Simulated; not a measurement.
# BaAlSiH: the change of energy above lowest point with volume scale

Results calculated with an electronic-structure code, not measured. Free energy against uniform scaling of the volume at fixed shape and fractions; periodic cell, basis, potentials, k mesh and filling as listed.

The cell before it is scaled or strained (space group P3m1, No. 156):
```
BaAlSiH
1.0
      4.3486     0.0000     0.0000
     -2.1743     3.7660     0.0000
      0.0000     0.0000     5.2800
Ba Al Si H
1 1 1 1
Direct
  0.00000 0.00000 0.00044
  0.66667 0.33333 0.46525
  0.33333 0.66667 0.54231
  0.66667 0.33333 0.13491
```

Settings of every row: functional r2SCAN; dispersion none; potentials PAW; wave cutoff 600 eV; density cutoff 2400 eV; k mesh 5x5x3; k shift 0x0x0; occupations fixed; smearing width 0 eV; spin none.

Limits: no spin-orbit coupling, which can matter with elements this heavy; the cell comes from a prototype or a list of computed structures and needn't be the stable phase.

```
row  volume scale  V (Å³/atom)  energy above lowest point (meV/atom)
  1        0.9406       20.333                                     ?
  2        0.9703       20.975                                     0
  3             1       21.617                                     1
  4        1.0297       22.259                                   8.4
  5        1.0594       22.901                                  21.2
```

Question: what energy above lowest point should row 1 give?

Worked fit of energy above lowest point. Take u = (V_r/V)^(2/3) − 1 with V_r = 21.938 Å³ an atom, which is twice the finite (Eulerian) strain; such expansions in the strain, on which the Birch-Murnaghan equation of state is built, carry the rest volume and the bulk modulus. The shown rows have u = 0.03038, 0.00988, -0.00964, -0.02823. Least squares give energy above lowest point = 3.96 − 379.5 × u + 8191 × u² meV/atom; a straight line predicts inner rows, each left out in turn, worse (root mean square 4.5 against 0.034 meV/atom). All shown rows lie on it to the printed digit. Its lowest point lies at u = 0.0232, or V = 21.2 Å³ an atom, and the curvature there gives the bulk modulus at fixed shape and fractions, B = (4/9)(1 + u)² E″(u)/V = 57.6 GPa. Letting shape and atoms relax would as a rule lower it, by much in layered, chain or molecular crystals. The withheld row has u = 0.05195, so the fit gives 3.96 − 379.5 × (0.05195) + 8191 × (0.05195)² = 6.4 meV/atom.

The calculation gave 6.3 meV/atom. The fit lies 0.1 meV/atom (1.6 % of the value, 0.47 % of the column's range) above it, one unit of the last digit. This row lies beyond the range of the fit.

Run times: 5 timed runs behind this (inputs of 4 atoms) took 4.3 to 4.7 s of wall time each (median 4.5 s), on one thread of Arm Neoverse V2. The hosts were shared, and the program was a development build.
